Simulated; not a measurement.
## A series in volume per atom on InTe

Periodic Kohn-Sham DFT of a crystal at fixed atoms; pressure and stress are positive in compression; the energy is the free energy less that of spherical unpolarised free atoms; site moments are those in the method's own spheres, positive along +z. The results are calculated, by an electronic-structure code.

Cell of the first row (space group Pm-3m, No. 221):
```
InTe
1.0
      3.5363     0.0000     0.0000
      0.0000     3.5363     0.0000
      0.0000     0.0000     3.5363
In Te
1 1
Direct
  0.00000 0.00000 0.00000
  0.50000 0.50000 0.50000
```

Settings of every row: method all-electron LAPW; functional LDA; relativity scalar; k mesh 10x10x10; filling fermi-dirac; smearing width 0.05 eV; basis error target 1 meV/atom; nucleus gaussian.

Atom start moment: 0 on all atoms.

Limits: no spin-orbit coupling on heavy atoms.

```
row  volume per atom (Å³)  pressure (GPa)  energy less free atoms (eV/atom)
  1                22.112          14.356                           -3.4175
  2                22.582               ?                                 ?
  3                23.052          10.065                           -3.4888
  4                23.288           9.121                           -3.5029
  5                23.523           8.219                           -3.5156
  6                23.758           7.357                            -3.527
  7                23.993           6.536                           -3.5372
  8                24.464           5.024                           -3.5541
  9                24.934           3.682                           -3.5669
```

Question: what pressure and energy less free atoms should row 2 give?

Worked fit of pressure. Take u = (V_r/V)^(2/3) − 1 with V_r = 23.64 Å³ an atom, which is twice the finite (Eulerian) strain; such expansions in the strain, on which the Birch-Murnaghan equation of state is built, carry the rest volume and the bulk modulus. The shown rows have u = 0.04555, 0.01693, 0.01005, 0.00331, -0.00331, -0.00983, -0.02258, -0.0349. Least squares give pressure = 7.782 + 129.26 × u + 331.73 × u² GPa; a straight line predicts inner rows, each left out in turn, worse (root mean square 0.17 against 0.0075 GPa). The rows lie off it by -0.002, 0.000, 0.006, 0.006, -0.001, -0.007, -0.008, 0.007 (root mean square 0.0055 GPa). The withheld row has u = 0.031, so the fit gives 7.782 + 129.26 × (0.031) + 331.73 × (0.031)² = 12.108 GPa.

The calculation gave 12.098 GPa. The fit lies 0.010 GPa (0.094 % of the column's range) above it; its largest miss of a shown row is 0.008 GPa.

Worked fit of energy less free atoms. Take u = (V_r/V)^(2/3) − 1 with V_r = 23.64 Å³ an atom, which is twice the finite (Eulerian) strain; such expansions in the strain, on which the Birch-Murnaghan equation of state is built, carry the rest volume and the bulk modulus. The shown rows have u = 0.04555, 0.01693, 0.01005, 0.00331, -0.00331, -0.00983, -0.02258, -0.0349. Least squares give energy less free atoms = −3.52143 + 1.7203 × u + 12.123 × u² + 4.4 × u³ eV/atom; a parabola predicts inner rows, each left out in turn, worse (root mean square 7e-05 against 3.6e-05 eV/atom). All shown rows lie on it to the printed digit. The withheld row has u = 0.031, so the fit gives −3.52143 + 1.7203 × (0.031) + 12.123 × (0.031)² + 4.4 × (0.031)³ = -3.4563 eV/atom.

The calculation gave -3.4563 eV/atom. The fit meets it to the printed digit.

Time and hardware: 9 timed runs behind this (inputs of 2 atoms) took 18 to 25 s of wall time each (median 19 s), on one thread of Arm Neoverse V2. Launch command: `dft run input.yaml --threads 1 --pin off --max-ram 3072MiB --backend cpu --events-out ev --progress --plain --runs-dir out`. The hosts were shared with other jobs. The program was a development build.
